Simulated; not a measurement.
**VSe$_{2}$: do energies and stresses tell the same story?**

These are results of DFT PBE+D3(BJ), scalar-relativistic, plane waves, PAW, not measurements.

Settings: cutoff 420 eV, Γ-centred mesh 12×12×8 on the computed 3-atom cell, Gaussian smearing of 0.10 eV; collinear spin from starting moments 0.48 0 0 μB.

Relaxed cell: P-3m1, a = 3.298 Å, b = 3.298 Å, c = 5.982 Å, α = 90.00°, β = 90.00°, γ = 120.00°, 3 atoms in the primitive cell. Whether it is the stable form of this composition wasn't checked.

Energies at zero smearing and pressures from the stress tensor, at volumes with shape and atoms relaxed:
| V (Å³/atom) | E − E(first) (meV/atom) | P (GPa) |
| --- | --- | --- |
| 16.527 | 0.00 | 8.95 |
| 17.090 | -25.45 | 5.70 |
| 17.654 | -41.72 | 3.27 |
| 18.217 | -49.84 | 1.38 |
| 18.780 | -52.30 | 0.00 |
| 19.344 | -50.40 | -1.12 |
| 19.907 | -45.27 | -1.89 |
| 20.658 | -35.15 | -2.45 |

Q: Check P = −dE/dV between neighbouring volumes, and get the bulk modulus from the pressures alone.

A: With 1 eV/Å³ = 160.2 GPa:
```json
{"middle V (Å³/atom)": "16.808", "−ΔE/ΔV (GPa)": "7.237", "mean P (GPa)": "7.325"}
{"middle V (Å³/atom)": "17.372", "−ΔE/ΔV (GPa)": "4.626", "mean P (GPa)": "4.486"}
{"middle V (Å³/atom)": "17.935", "−ΔE/ΔV (GPa)": "2.309", "mean P (GPa)": "2.326"}
{"middle V (Å³/atom)": "18.499", "−ΔE/ΔV (GPa)": "0.699", "mean P (GPa)": "0.690"}
{"middle V (Å³/atom)": "19.062", "−ΔE/ΔV (GPa)": "-0.539", "mean P (GPa)": "-0.559"}
{"middle V (Å³/atom)": "19.626", "−ΔE/ΔV (GPa)": "-1.459", "mean P (GPa)": "-1.505"}
{"middle V (Å³/atom)": "20.283", "−ΔE/ΔV (GPa)": "-2.157", "mean P (GPa)": "-2.172"}
```

The two differ by 0.14 GPa at most. The mean of two end pressures misses the average over a step by about ΔV² P″/12, up to 0.07 GPa here; with that taken off 0.20 GPa remains. The stress is the derivative of the free energy, not of the energy at zero smearing, and with free energies 0.07 GPa remains. The largest site moment goes from 0.00 to 0.59 μB along the series, which bends P(V). Around V = 18.780 Å³/atom, the two neighbours give B = −V ΔP/ΔV = 18.780 × 2.50 / 1.127 = 41.6 GPa, against B0 = 40.8 GPa from the Birch–Murnaghan fit of the energies.

Moments started parallel, and an antiferromagnetic order may lie lower.

Only this magnetic start was tried.

Time and hardware: 9 of the runs behind this (inputs of 3 atoms) needed 52 s to 8.3 min of wall time each (median 61 s), on one thread of Arm Neoverse V1. Of these: PBE+D3(BJ) fixed-volume relaxation (7 runs), 52 to 65 s each; PBE+D3(BJ) cell relaxation, 8.3 min. Launch command: `dft run input.yaml --threads 1 --pin off --max-ram 2560MiB --backend cpu --events-out ev --progress --plain --runs-dir out`. This isn't a like-for-like benchmark. The hosts were shared, and the program was a development build.
